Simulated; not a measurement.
Theory: DFT PBE, scalar-relativistic, plane waves, PAW. Settings: cutoff 420 eV, Γ-centred meshes spaced at most about 0.3 Å⁻¹, and about 0.25 Å⁻¹ or finer for metals (2π included), Gaussian smearing. No spin polarisation.

Temperature and zero-point effects are left out.

Question: Order these relaxed structures of ScRu2 by energy, lowest first, with the energy over the lowest of them.
A.

```
Sc Ru
1.0
     5.13106    0.00000    0.00000
    -2.56553    4.44363    0.00000
     0.00000    0.00000    8.62757
Sc Ru
4 8
Direct
  0.33333 0.66667 0.43203
  0.66667 0.33333 0.56797
  0.66667 0.33333 0.93203
  0.33333 0.66667 0.06797
  0.17196 0.34392 0.75000
  0.17196 0.82804 0.75000
  0.34392 0.17196 0.25000
  0.82804 0.65608 0.25000
  0.65608 0.82804 0.75000
  0.00000 0.00000 0.00000
  0.82804 0.17196 0.25000
  0.00000 0.00000 0.50000
```

B.

```
Sc Ru
1.0
     2.39594   -1.50887    0.00000
     2.39594    1.50887    0.00000
    -1.97258    0.00000    6.52106
Sc Ru
1 2
Cartesian
  2.3959 0.0000 0.0000
  -0.1538 0.0000 2.2376
  2.9731 0.0000 4.2834
```

Answer: A (0 meV/atom), B (430 meV/atom). Forms: A hexagonal Laves (C14) type, P6_3/mmc; B C2/m. Counting all near atoms (those within 1.25 times the shortest distance at each site; a plus sign parts nearer from farther groups): A has Sc 16, Ru 6+6; B has Sc 12, Ru 12. Origin: A, reached from a Materials Project cell; B, invented, then shaken at random and relaxed again.

Cells relaxed within their symmetry can be saddle points. Some candidate types were left out of the draw beforehand, so a known form may be missing.
